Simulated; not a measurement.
ZrO2:

```
Zr O
1.0
     5.26000    0.00000    0.00000
     0.00000    5.06800    0.00000
     0.00000    0.00000    5.07700
Zr O
4 8
Cartesian
  2.7878 3.7148 1.2692
  2.4722 1.3532 3.8077
  0.1578 1.3532 1.2692
  5.1022 3.7148 3.8077
  3.8345 2.3465 2.5385
  1.4255 2.7215 0.0000
  1.2045 2.7215 2.5385
  4.0555 2.3465 0.0000
  4.5289 4.7234 2.0003
  0.7311 0.3446 4.5388
  1.8989 0.3446 2.0003
  3.3611 4.7234 4.5388
```

Measurements of this composition are mostly on another form, of space group No. 14.

Base run:

| Quantity | Value |
| --- | --- |
| Program | unnamed code |
| Functional | r2SCAN |
| Potentials or basis | built-in PAW |
| Cutoff | 500 eV (not typed: the program's choice for these potentials) |
| k mesh | 4 × 4 × 4 |
| Occupations | fermi-dirac, width 0.05 eV |
| Spin | no spin polarisation |

Its results: band gap on the k mesh 4.40 eV, indirect (least direct gap 4.52 eV); pressure 2.5 GPa; largest force 0.230 eV/Å.

Problem. The run is repeated on the same cell with these changes: functional from r2SCAN to revPBE; cutoff from 500 eV (not typed: the program's choice for these potentials) to 420 eV (not typed: the program's choice for these potentials). What comes out?

Solution. Band gap on the k mesh 3.91 eV, indirect (least direct gap 4.04 eV); pressure 9.5 GPa; largest force 0.245 eV/Å.

r2SCAN gives the wider gap, since meta-GGAs in the generalised Kohn-Sham scheme recover part of the derivative discontinuity.

Caveats: the PAW data sets come from PBE, with cores solved anew for the run's functional, which leaves a small shift of forces and pressure.

Wall times with 12 atoms in the input: revPBE band structure, 43 s; r2SCAN band structure, 47 s. They ran on 4 threads of Arm Neoverse V2. Launch command: `dft run input.yaml --threads 4 --pin off --max-ram 11264MiB --backend cpu --events-out ev --progress --plain --runs-dir out`. Each time covers all that its run computed. The hosts were shared, and the program was a development build.
